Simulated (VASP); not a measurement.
Here is a VASP 6.6.1 calculation.

INCAR

```
ALGO     = Normal         # electronic algorithm
EDIFF    = 1E-6           # SCF threshold, eV
ENCUT    = 520            # plane-wave cutoff, eV
GGA      = PE             # functional
ISIF     = 2              # what is computed and relaxed
ISMEAR   = -1             # smearing method
LASPH    = True           # aspherical terms in the spheres
LCHARG   = False          # write CHGCAR
LREAL    = False          # projectors in reciprocal space
LWAVE    = False          # write WAVECAR
NBANDS   = 15             # bands
NELM     = 80             # most SCF steps
PREC     = Accurate       # precision mode
SIGMA    = 0.05           # smearing width, eV
```

The input KPOINTS:

```
k-points
0
Gamma
  6 6 6
```

Contents of POSCAR:

```
CsI
1.0
    0.0000000000      3.9309434709      3.9309434709
    3.9309434709      0.0000000000      3.9309434709
    3.9309434709      3.9309434709      0.0000000000
Cs I
1 1
Direct
    0.0000000000      0.0000000000      0.0000000000
    0.5000000000      0.5000000000      0.5000000000
```

Potentials or basis: VASP PAW PBE potentials, release 64 (Cs_sv, I).

Launch:

```console
$ cat potpaw_PBE.64/Cs_sv/POTCAR potpaw_PBE.64/I/POTCAR > POTCAR
$ mpirun -np 1 vasp_std > vasp.out
```

(1) What does it give for the band gap on the k mesh?

(2) What does it give for the pressure?

Answers

(1) 3.85 eV, direct.

(2) 0.0 GPa.

Caveat: spin-orbit coupling is left out, which moves the levels of the heavy elements.

The PBE single point behind this (2 atoms in its input) needed 45 s of wall time on one MPI rank of AMD EPYC 7R43 (Zen 3). The host was shared, so the time is rough.
